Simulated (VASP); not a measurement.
TaP:

```xyz
4
Lattice="-1.6625 1.6625 5.7007 1.6625 -1.6625 5.7007 1.6625 1.6625 -5.7007" Properties=species:S:1:pos:R:3 pbc="T T T"
Ta    0.0000    0.0000    8.5463
Ta    1.6625    0.0000    5.6960
P     0.0000    0.0000    1.8974
P     0.0000    1.6625    4.7477
```

The cell is a database's computed one.

| Property | Result |
| --- | --- |
| Program | VASP 6.6.1 |
| Task | relaxation of cell and atoms |
| Functional | LDA |
| Potentials or basis | VASP PAW LDA potentials, release 64 (Ta_pv, P) |
| Cutoff | 600 eV |
| k mesh | 11 × 11 × 11 |
| Occupations | fermi-dirac, width 0.05 eV |
| Spin | no spin polarisation |

At the start: pressure -7.2 GPa; volume 15.76 Å³/atom.

Where does the relaxation end?

Over 12 steps the energy falls by 12.5 meV/atom and the volume is 15.22 Å³/atom (-3.4 %); space group I4_1md (No. 109, to 0.05 Å).

Step by step:
| step | energy change (eV) | largest force (eV/Å) | pressure (GPa) | volume (Å³) |
| --- | --- | --- | --- | --- |
| 1 | 0.0000 | 0.0139 | -7.21 | 63.02 |
| 2 | 0.1805 | 0.0499 | 18.81 | 56.77 |
| 3 | -0.0487 | 0.0241 | -0.18 | 60.98 |
| 4 | -0.0487 | 0.0242 | -0.06 | 60.93 |
| 5 | -0.0487 | 0.0245 | 0.10 | 60.89 |
| 6 | -0.0498 | 0.0341 | 0.14 | 60.86 |
| 7 | -0.0498 | 0.0382 | 0.14 | 60.84 |
| 8 | -0.0498 | 0.0383 | 0.15 | 60.85 |
| 9 | -0.0499 | 0.0128 | -0.28 | 60.96 |
| 10 | -0.0499 | 0.0107 | -0.10 | 60.91 |
| 11 | -0.0499 | 0.0136 | 0.10 | 60.85 |
| 12 | -0.0499 | 0.0001 | 0.03 | 60.88 |

Final structure:
```cif
data_structure
_symmetry_space_group_name_H-M 'P 1'
_symmetry_Int_Tables_number 1
_cell_length_a 6.0734
_cell_length_b 6.0734
_cell_length_c 6.0734
_cell_angle_alpha 148.524
_cell_angle_beta 148.524
_cell_angle_gamma 45.113
_cell_volume 60.88
loop_
_atom_site_label
_atom_site_type_symbol
_atom_site_fract_x
_atom_site_fract_y
_atom_site_fract_z
_atom_site_occupancy
Ta1 Ta 0.74932 0.74932 0.00000 1
Ta2 Ta 0.49932 0.99932 0.50000 1
P1 P 0.16668 0.16668 0.00000 1
P2 P 0.91668 0.41668 0.50000 1
```

Timing: the LDA cell relaxation behind this (4 atoms in its input) took 38 min of wall time on one MPI rank of Intel Xeon Platinum 8488C (Sapphire Rapids). Launch command: `mpirun -np 1 vasp_std > vasp.out`. The host was shared, so the time is rough.
